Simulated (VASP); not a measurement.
Set up this calculation in VASP 6.6.1, as the native input.

| Quantity | Value |
| --- | --- |
| Task | relaxation of cell and atoms |
| Functional | PBE |
| Dispersion | dDsC |
| Potentials or basis | VASP PAW PBE potentials, release 64 (Ti_sv, Al, C) |
| Cutoff | 600 eV |
| k mesh | 5 × 5 × 5 |
| Occupations | fermi-dirac, width 0.05 eV |
| Spin | no spin polarisation |
| Further INCAR settings | ALGO = Normal; EDIFF = 1e-07; IBRION = 2; EDIFFG = -0.02; NSW = 40; ISIF = 3 |

The structure of Ti3AlC lies in POSCAR:

```
Ti3AlC
1.0
    4.1699373300      0.0000000000      0.0000000000
    0.0000000000      4.1699373300      0.0000000000
    0.0000000000      0.0000000000      4.1699373300
Ti Al C
3 1 1
Direct
    0.0000000000      0.5000000000      0.5000000000
    0.5000000000      0.0000000000      0.5000000000
    0.5000000000      0.5000000000      0.0000000000
    0.0000000000      0.0000000000      0.0000000000
    0.5000000000      0.5000000000      0.5000000000
```

The cell comes from a database or a generator and needn't be the stable form of this composition.

The input as run:

INCAR

```
ALGO = Normal
EDIFF = 1E-7
EDIFFG = -0.02
ENCUT = 600
GGA = PE
IBRION = 2
ISIF = 3
ISMEAR = -1
IVDW = 4
LASPH = True
LCHARG = False
LREAL = False
LWAVE = False
NELM = 80
NSW = 40
PREC = Accurate
SIGMA = 0.05
```

KPOINTS

```
k-points
0
Gamma
  5 5 5
```

Potentials or basis: VASP PAW PBE potentials, release 64 (Ti_sv, Al, C).

Run with:

```sh
$ cat potpaw_PBE.64/Ti_sv/POTCAR potpaw_PBE.64/Al/POTCAR potpaw_PBE.64/C/POTCAR > POTCAR
$ mpirun -np 1 vasp_std > vasp.out
```

Results of the run:

```yaml
Relaxed_volume: 14.37 Å³/atom
Relaxed_cell: a = 4.157 Å, b = 4.157 Å, c = 4.157 Å, α = 90.00°, β = 90.00°, γ = 90.00°
Space_group_after_relaxing_to_0.05_Å: Pm-3m (No. 221)
Energy_gained_by_relaxing: -0.7 meV/atom
Ionic_steps: 3
Pressure_after_relaxing: 0.0 GPa
Band_gap_on_the_k_mesh: none (metal or under the smearing width)
Hirshfeld_charges: Ti +0.29, +0.30; Al -0.19; C -0.71 e
Dispersion_energy_per_atom: -0.199 eV
```

Caveat: pairwise dispersion overbinds metals, which lowers pressure and volume.

Wall time 50 s on 1 thread of Intel(R) Xeon(R) 6975P-C (Granite Rapids) (shared host), peak memory 0.22 GiB.
